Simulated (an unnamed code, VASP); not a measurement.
One calculation of HfS, two programs

```
CELL_PARAMETERS angstrom
3.38520 0.00000 0.00000
-1.69260 2.93167 0.00000
0.00000 0.00000 3.42924
ATOMIC_POSITIONS crystal
Hf 0.99464 0.00236 0.00600
S 0.66483 0.33717 0.51392
```

Change from the starting cell: atoms moved at random, drawn with an rms of 0.05 Å.

Alike in both runs: task single point; functional PBE; k mesh 9 × 9 × 8; occupations fermi-dirac, width 0.05 eV; no spin polarisation.

|  | VASP | unnamed code |
| --- | --- | --- |
| version | VASP 6.6.1 | unnamed code |
| potentials or method | VASP PAW PBE potentials, release 64 (Hf_pv, S) | unnamed-code PAW |
| plane-wave cutoff (eV) | 520 | 420 |
| valence electrons in the cell | 16 | 32 |

|  | VASP | unnamed code | unnamed code less VASP |
| --- | --- | --- | --- |
| gap on the k mesh at the Fermi level (eV) | none | none | - |
| pressure (GPa) | 1.6 | 2.3 | +0.71 |
| largest component of the traceless stress (GPa) | 0.40 | 0.49 | +0.082 |
| rms of the force components (eV/Å) | 0.157 | 0.158 | +0.0005 |

Atom by atom the forces differ by 0.001 eV/Å (rms over components). A gap of «none» marks a metal or a gap that the smearing closes. With one functional, cell and mesh, what is left measures potentials, basis and numerics. The two sets of potentials don't hold the same shells in valence.

Spin-orbit coupling is left out, which matters for the levels of Hf.

Cost of the runs:

|  | VASP | unnamed code |
| --- | --- | --- |
| wall time | not given | 11 s |
| run on | 1 core | 2 threads |
| processor | AMD EPYC 9R45 (Zen 5) | AMD EPYC 7B13 (Zen 3) |
| launch command | `mpirun -np 1 vasp_std > vasp.out` | `dft run input.yaml --threads 2 --pin off --max-ram 5120MiB --backend cpu --events-out ev --progress --plain --runs-dir out` |

Each run was timed once on a shared host, so it is rough. A run may also have computed things that aren't shown. The unnamed code was a development build.
